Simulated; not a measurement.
LaCo2P2:

```
CELL_PARAMETERS angstrom
-1.90019 1.90019 5.50705
1.90019 -1.90019 5.50705
1.90019 1.90019 -5.50705
ATOMIC_POSITIONS crystal
La 0.00000 0.00000 0.00000
Co 0.25000 0.75000 0.50000
Co 0.75000 0.25000 0.50000
P 0.64965 0.64965 0.00000
P 0.35035 0.35035 0.00000
```

The cell is a database's computed one.

Base run:

| Item | Value |
| --- | --- |
| Program | unnamed code |
| Functional | r2SCAN |
| Potentials or basis | built-in PAW |
| Cutoff | 500 eV |
| Density cutoff | 2000 eV |
| k mesh | 10 × 10 × 10 |
| Occupations | fermi-dirac, width 0.05 eV |
| Spin | collinear spin, ferromagnetic start |
| Starting moments | [0.0, 2.0, 2.0, 0.0, 0.0] μB |

Its results: band gap on the k mesh none (metal or under the smearing width); pressure 0.3 GPa; net moment 1.29 μB per cell; site moments La -0.00; Co +0.68; P +0.01 μB; largest force 0.019 eV/Å.

Question: The run is repeated on the same cell with these changes: hubbard terms from none to Co d U = 1 eV, La f U = 1 eV; hubbard projectors from none to ortho-atomic (the default). What comes out?

Answer: Band gap on the k mesh none (metal or under the smearing width); pressure 0.7 GPa; net moment 1.42 μB per cell; site moments La -0.00; Co +0.76; P +0.01 μB; largest force 0.079 eV/Å.

Caveats: the magnetic or orbital state may not be the lowest; the PAW data sets come from PBE, with cores solved anew for the run's functional, which leaves a small shift of forces and pressure; the density of states is complete only up to the lowest level of the last band computed; the U is typed as a test and isn't derived for this compound (some runs).

Not every run made on this cell is shown here.

Of two timed runs behind this (inputs of 5 atoms), the shorter took 3.1 min of wall time and the longer 21 min, on 2 threads of Arm Neoverse V1. Launch command: `dft run input.yaml --threads 2 --pin off --max-ram 5632MiB --backend cpu --events-out ev --progress --plain --runs-dir out`. The hosts were shared, so the times are rough. The program was a development build.
